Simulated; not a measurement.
**EuS: magnetic states**

Aim: for EuS, compare magnetic states.

The COD entry's cell or inner coordinates are ideal or old and differ from later refinements, so a difference from it is no clean test against experiment.

Computed with an electronic-structure code (DFT PBE+U, scalar-relativistic, plane waves, PAW, unless a step's input says otherwise).

**Measured values to compare with.**

“Crystal-field mediated electronic transitions of EuS up to 35 GPa”, 2022, pmc:8786971 reports, for a powder of EuS at 300 K: band gap 1.72 eV (direct).

How close the calculation comes is told below.

**1. The starting structure**

The structure is cubic, space group Fm-3m (No. 225). Conventional cell: a = 5.957 Å, b = 5.957 Å, c = 5.957 Å, α = 90.00°, β = 90.00°, γ = 90.00°. Eu (site symmetry m-3m) is surrounded by 6 S at 2.98 Å. S (site symmetry m-3m) has 6 Eu at 2.98 Å as nearest neighbours.

Structure file:

```cif
data_structure
_symmetry_space_group_name_H-M 'Fm-3m'
_symmetry_Int_Tables_number 225
_cell_length_a 5.9570
_cell_length_b 5.9570
_cell_length_c 5.9570
_cell_angle_alpha 90.000
_cell_angle_beta 90.000
_cell_angle_gamma 90.000
_cell_volume 211.39
loop_
_atom_site_label
_atom_site_type_symbol
_atom_site_symmetry_multiplicity
_atom_site_Wyckoff_symbol
_atom_site_fract_x
_atom_site_fract_y
_atom_site_fract_z
_atom_site_occupancy
Eu1 Eu 4 a 0.00000 0.00000 0.00000 1
S1 S 4 b 0.50000 0.00000 0.00000 1
```

The structure rests on an entry of the Crystallography Open Database; cell or positions may have been set otherwise for this series.

**2. Single point: EuS, moments +**

Input file input.yaml:

```yaml
crystal:
  lattice:
    - [0.0, 2.9785, 2.9785]
    - [2.9785, 0.0, 2.9785]
    - [2.9785, 2.9785, 0.0]
  atoms:
    - { symbol: Eu, position: [0.0, 0.0, 0.0], spin: 7.0 }
    - { symbol: S, position: [0.5, 0.5, 0.5] }
magnetization:
  spin_polarized: true
scf:
  occupations: { method: gaussian, width: 0.02 }
output:
  eigenvalues: true
  populations: true
  write_density: true
  write_potential: true
  elf: true
  volumetric_format: npy
hamiltonian:
  hubbard: { sites: [{ species: Eu, l: f, u_eff: 7.0 }] }
  xc: pbe
kpoints:
  mp_grid: { grid: [10, 10, 10] }
```

On the command line:

```bash
$ dft run input.yaml --threads 2 --pin off --max-ram 6144MiB --backend cpu --events-out ev --progress --plain --runs-dir out
```

Standard output, shortened:

```text
Warning: RAYON_NUM_THREADS=2 ignored (pool sized by the plan → 2); use --threads N
Eu: projections on atomic orbitals take those of the free atom [Kr 4d10] 4f7 5s2 5p6 5d0 6s2, of charge +0.00 (hamiltonian.pseudopotentials.projection_atoms); the dataset's partial waves leave at most 1.0e-3 of an orbital's norm unspanned inside its sphere
S: projections on atomic orbitals take those of the free atom [Ne] 3s2 3p4, of charge +0.00 (hamiltonian.pseudopotentials.projection_atoms); the dataset's partial waves leave at most 1.6e-7 of an orbital's norm unspanned inside its sphere
[...]
Pseudopotentials: kind: paw
Pseudopotential: Eu, paw, valence charge 17, recommended cutoff 420 eV (normal), Eu.paw
Pseudopotential: S, paw, valence charge 6, recommended cutoff 420 eV (normal), S.paw
Functional definition: PBE
[...]
Crystal: 2 atoms, lattice volume = 52.847 Å³
Basis set: ecut = 420 eV, 1037 PW (Γ)
Bands: 22, of which v1, the nominal top of the filled ones, is band 12 counted from 1 (11 counted from 0)
Symmetry: 48 space group operations
Space group: Fm-3m (ITA 225), of the structure as read, at distance tolerance 3.8e-5 Å
Magnetic group: BNS 225.116 (UNI 1618), of the structure as read, at distance tolerance 3.8e-5 Å
k-points: 47 of 1000
[...]
SCF iter   1: F=—  HF=-9670.970506 eV  |F-HF|=—  |Δ(HF+E_count)|=         —  Δρ=5.78e-2 (↑5.78e-2 ↓3.37e-2)  dr2=2.20e0  dr2_m=5.43e-1  M=7.000 μB ∫|m|=7.079 μB  β_m=0.30  ethr=3.10e-3  ⟨swp⟩=6.0  Hψ=10034  notcnv=0  defer=14
[...]
iteration 1: the SCF starts in the orbital order of the open f shells that the search before it chose, by its bands or by converging an SCF in each of two, with that order's moments; no other order was found more than 0.2 meV higher (one found slightly lower counts as degenerate)
[...]
SCF iter   4: F=-9672.588686 eV  HF=-9672.588686 eV  |F-HF|=3.76e-8  |Δ(HF+E_count)|=   3.15e-8  Δρ=6.98e-6 (↑6.98e-6 ↓5.53e-6)  dr2=3.07e-9  dr2_m=1.78e-8  M=7.000 μB ∫|m|=7.138 μB  ethr=6.41e-11  ⟨swp⟩=1.1  Hψ=5139  notcnv=0
[...]
SCF converged after 11 iterations (7 of them in the search for the orbital order of the open f shells)
an eigenvalue changed by more than its tolerance at an iteration that met the thresholds in force, so the SCF went on 1 time: the last check found none over its tolerance
Magnetization: 7.0000 μB (15.0000 up, 8.0000 down)
Absolute magnetization: 7.1377 μB (∫|ρ↑−ρ↓|, with the PAW one-centre terms)
Spin contamination: 0.0092 ħ² per cell (⟨S²⟩ above its minimum at these occupations)
Per-site moments (μB) at R_I (Å): [(6.869371144815718, 1.22863125), (-0.06538372754402341, 1.22863125)]
Free energy (F): -9672.588686 eV
[...]
E sigma→0 (E₀):  -9672.588686 eV
Fermi energy:    9.219581 eV
[...]
--- Band table (eV; the first three rows and the last of 94) ---
  k-point 0 ↑: bands = ["-30.5747", "-9.3791", "-9.3791", "-9.3791", "-3.1075", "6.6356", "6.6356", "6.6356", "7.2855", "7.4901", "7.4901", "7.4901", "8.7696", "8.7696", "8.7696", "11.3085", "11.5891", "11.5891", "11.5891", "12.4615", "12.4615", "17.9454"]
[...]
Occupation matrices written to <dir>
--- Löwdin populations: 2 sites ---
  site symbol       q [e]    m [muB]
     0     Eu     16.6760     7.0822
     1      S      6.2952    -0.0883
  spilling = 0.001253 (of n_electrons = 23.000000)
```

Run time: 5.3 s. Hardware: 2 threads of Intel Xeon 6975P-C (Granite Rapids), shared host; peak memory 0.51 GiB.

Per atom:

```
atom  moment in the atom's sphere (μB)  Löwdin electrons
 Eu1                              6.87             16.68
  S2                             -0.07              6.30
```

The maps below are laid out on this run's own conventional cell (a, b, c = 5.957, 5.957, 5.957 Å).

Density in a lattice plane of the grid's cell (edges 5.96 and 5.96 Å, at 0.000 of the third edge), which holds Eu and S.

Ten even steps from '0' (-0.04 e/Å³) to '9' (15.66 e/Å³):
```
652100000000000000000125
221000000000000000000012
000000000000000000000000
000000000000000000000000
000000000000000000000000
000000000000000000000000
000000000000000000000000
000000000012221000000000
000000000125652100000000
000000000147974100000000
000000000125652100000000
000000000012221000000000
000000000000000000000000
000000000000000000000000
000000000000000000000000
000000000000000000000000
000000000000000000000000
221000000000000000000012
652100000000000000000125
974100000000000000000147
```
Columns run along the first of these edges and rows up along the second, over one cell in 24 and 20 even steps from the bottom left corner. Atoms in the plane (fractional): Eu at (0.00, 0.00), Eu at (0.50, 0.50), S at (0.00, 0.50), S at (0.50, 0.00).

ELF in the same plane.

Ten even steps from ' ' (0.00) to '@' (0.86):
```
--++%%%%++::..**@@@@%%==::==%%@@@@**..::++%%%%++
%%@@%%##--....++@@@@@@@@%%@@@@@@@@++....--##%%@@
%%##**--..  ..==##@@@@@@@@@@@@@@##==..  ..--**##
--::....      ::==**##########**==::      ....::
..........      ..................      ........
######**==::      ....::--::....      ::==**####
@@@@@@@@##==..  ..--**##%%##**--..  ..==##@@@@@@
%%@@@@@@@@++....--##%%@@%%@@%%##--....++@@@@@@@@
::==%%@@@@**..::++%%%%++--++%%%%++::..**@@@@%%==
  ..**@@@@**..::**@@##::  ::##@@**::..**@@@@**..
::==%%@@@@**..::++%%%%++--++%%%%++::..**@@@@%%==
%%@@@@@@@@++....--##%%@@%%@@%%##--....++@@@@@@@@
@@@@@@@@##==..  ..--**##%%##**--..  ..==##@@@@@@
######**==::      ....::--::....      ::==**####
..........      ..................      ........
--::....      ::==**##########**==::      ....::
%%##**--..  ..==##@@@@@@@@@@@@@@##==..  ..--**##
%%@@%%##--....++@@@@@@@@%%@@@@@@@@++....--##%%@@
--++%%%%++::..**@@@@%%==::==%%@@@@**..::++%%%%++
  ::##@@**::..**@@@@**..  ..**@@@@**..::**@@##::
```
Columns run along the first of these edges and rows up along the second, over one cell in 24 and 20 even steps from the bottom left corner. Atoms in the plane (fractional): Eu at (0.00, 0.00), Eu at (0.50, 0.50), S at (0.00, 0.50), S at (0.50, 0.00).

Both are smooth fields of the valence electrons: close to the nuclei they are not physical.

Spin density (up less down) in a lattice plane of the grid's cell (edges 5.96 and 5.96 Å, at 0.000 of the third edge), which holds Eu and S.

Ten even steps from ' ' (-0.02 e/Å³) to '@' (17.89 e/Å³):
```
++--..                                      ..--
..                                              
                                                
                                                
                                                
                                                
                                                
                        ..                      
                    ..--++--..                  
                    ::**@@**::                  
                    ..--++--..                  
                        ..                      
                                                
                                                
                                                
                                                
                                                
..                                              
++--..                                      ..--
@@**::                                      ::**
```
Columns run along the first of these edges and rows up along the second, over one cell in 24 and 20 even steps from the bottom left corner. Atoms in the plane (fractional): Eu at (0.00, 0.00), Eu at (0.50, 0.50), S at (0.00, 0.50), S at (0.50, 0.00).

The highest ELF values outside the cores: 0.86 in the shell around S, 0.9 Å from S.

**3. Single point: moments ++**

Input file input.yaml:

```yaml
crystal:
  lattice:
    - [2.9785, 2.9785, 5.957]
    - [5.957, 2.9785, 2.9785]
    - [2.9785, 5.957, 2.9785]
  atoms:
    - { symbol: Eu, position: [0.0, 0.0, 0.0], spin: 7.0 }
    - { symbol: Eu, position: [0.5, 0.5, 0.5], spin: 7.0 }
    - { symbol: S, position: [0.25, 0.25, 0.25] }
    - { symbol: S, position: [0.75, 0.75, 0.75] }
magnetization:
  spin_polarized: true
scf:
  occupations: { method: gaussian, width: 0.02 }
output:
  populations: true
hamiltonian:
  hubbard: { sites: [{ species: Eu, l: f, u_eff: 7.0 }] }
  xc: pbe
kpoints:
  mp_grid: { grid: [6, 6, 6] }
```

On the command line:

```bash
$ dft run input.yaml --threads 2 --pin off --max-ram 6144MiB --backend cpu --events-out ev --progress --plain --runs-dir out
```

Standard output, shortened:

```text
Warning: RAYON_NUM_THREADS=2 ignored (pool sized by the plan → 2); use --threads N
[...]
Eu: projections on atomic orbitals take those of the free atom [Kr 4d10] 4f7 5s2 5p6 5d0 6s2, of charge +0.00 (hamiltonian.pseudopotentials.projection_atoms); the dataset's partial waves leave at most 1.0e-3 of an orbital's norm unspanned inside its sphere
S: projections on atomic orbitals take those of the free atom [Ne] 3s2 3p4, of charge +0.00 (hamiltonian.pseudopotentials.projection_atoms); the dataset's partial waves leave at most 1.6e-7 of an orbital's norm unspanned inside its sphere
[...]
Pseudopotentials: kind: paw
Pseudopotential: Eu, paw, valence charge 17, recommended cutoff 420 eV (normal), Eu.paw
Pseudopotential: S, paw, valence charge 6, recommended cutoff 420 eV (normal), S.paw
Functional definition: PBE
[...]
Crystal: 4 atoms, lattice volume = 105.695 Å³
[...]
SCF converged after 11 iterations (7 of them in the search for the orbital order of the open f shells)
Magnetization: 14.0000 μB (30.0000 up, 16.0000 down)
Absolute magnetization: 14.2736 μB (∫|ρ↑−ρ↓|, with the PAW one-centre terms)
Spin contamination: 0.0182 ħ² per cell (⟨S²⟩ above its minimum at these occupations)
Per-site moments (μB) at R_I (Å): [(6.8693637178186835, 1.2286312499999998), (6.869363717818678, 1.22863125), (-0.06496440214417229, 1.22863125), (-0.06496440214417336, 1.2286312499999998)]
Free energy (F): -19345.176397 eV
[...]
E sigma→0 (E₀):  -19345.176397 eV
Fermi energy:    9.220111 eV
[...]
--- Band table (eV; the first three rows and the last of 64) ---
[...]
Occupation matrices written to <dir>
--- Löwdin populations: 4 sites ---
  site symbol       q [e]    m [muB]
     0     Eu     16.6755     7.0816
     1     Eu     16.6755     7.0816
     2      S      6.2956    -0.0878
     3      S      6.2956    -0.0878
  spilling = 0.001255 (of n_electrons = 46.000000)
```

Wall time 11 s (2 threads of Intel Xeon 6975P-C (Granite Rapids), shared host); peak memory 0.59 GiB.

Per atom:

```
atom  moment in the atom's sphere (μB)  Löwdin electrons
 Eu1                              6.87             16.68
 Eu2                              6.87             16.68
  S3                             -0.06              6.30
  S4                             -0.06              6.30
```

**4. Single point: moments +−**

input.yaml: that of step 3 with these lines changed.

```diff
@@ -7,3 +7,3 @@
     - { symbol: Eu, position: [0.0, 0.0, 0.0], spin: 7.0 }
-    - { symbol: Eu, position: [0.5, 0.5, 0.5], spin: 7.0 }
+    - { symbol: Eu, position: [0.5, 0.5, 0.5], spin: -7.0 }
     - { symbol: S, position: [0.25, 0.25, 0.25] }
```

On the command line:

```bash
$ dft run input.yaml --threads 2 --pin off --max-ram 6144MiB --backend cpu --events-out ev --progress --plain --runs-dir out
```

Standard output, shortened:

```text
Warning: RAYON_NUM_THREADS=2 ignored (pool sized by the plan → 2); use --threads N
[...]
Eu: projections on atomic orbitals take those of the free atom [Kr 4d10] 4f7 5s2 5p6 5d0 6s2, of charge +0.00 (hamiltonian.pseudopotentials.projection_atoms); the dataset's partial waves leave at most 1.0e-3 of an orbital's norm unspanned inside its sphere
S: projections on atomic orbitals take those of the free atom [Ne] 3s2 3p4, of charge +0.00 (hamiltonian.pseudopotentials.projection_atoms); the dataset's partial waves leave at most 1.6e-7 of an orbital's norm unspanned inside its sphere
[...]
Pseudopotentials: kind: paw
Pseudopotential: Eu, paw, valence charge 17, recommended cutoff 420 eV (normal), Eu.paw
Pseudopotential: S, paw, valence charge 6, recommended cutoff 420 eV (normal), S.paw
Functional definition: PBE
[...]
Crystal: 4 atoms, lattice volume = 105.695 Å³
[...]
SCF converged after 12 iterations (7 of them in the search for the orbital order of the open f shells)
Magnetization: 0.0000 μB (23.0000 up, 23.0000 down)
Absolute magnetization: 14.1830 μB (∫|ρ↑−ρ↓|, with the PAW one-centre terms)
Spin contamination: 7.0177 ħ² per cell (⟨S²⟩ above its minimum at these occupations)
Per-site moments (μB) at R_I (Å): [(6.8715879074308255, 1.2286312499999998), (-6.871588335048061, 1.22863125), (8.066309224612414e-7, 1.22863125), (8.066309225043432e-7, 1.2286312499999998)]
Free energy (F): -19345.171038 eV
[...]
E sigma→0 (E₀):  -19345.171038 eV
Fermi energy:    9.178753 eV
[...]
--- Band table (eV; the first three rows and the last of 64) ---
[...]
Occupation matrices written to <dir>
--- Löwdin populations: 4 sites ---
  site symbol       q [e]    m [muB]
     0     Eu     16.6738     7.0609
     1     Eu     16.6738    -7.0609
     2      S      6.2970     0.0000
     3      S      6.2970     0.0000
  spilling = 0.001271 (of n_electrons = 46.000000)
```

Run time: 11 s. Hardware: 2 threads of Intel Xeon 6975P-C (Granite Rapids), shared host; peak memory 0.59 GiB.

Site by site:

```
atom  moment in the atom's sphere (μB)  Löwdin electrons
 Eu1                              6.87             16.67
 Eu2                             -6.87             16.67
  S3                              0.00              6.30
  S4                              0.00              6.30
```

[end of part 1 of 2]
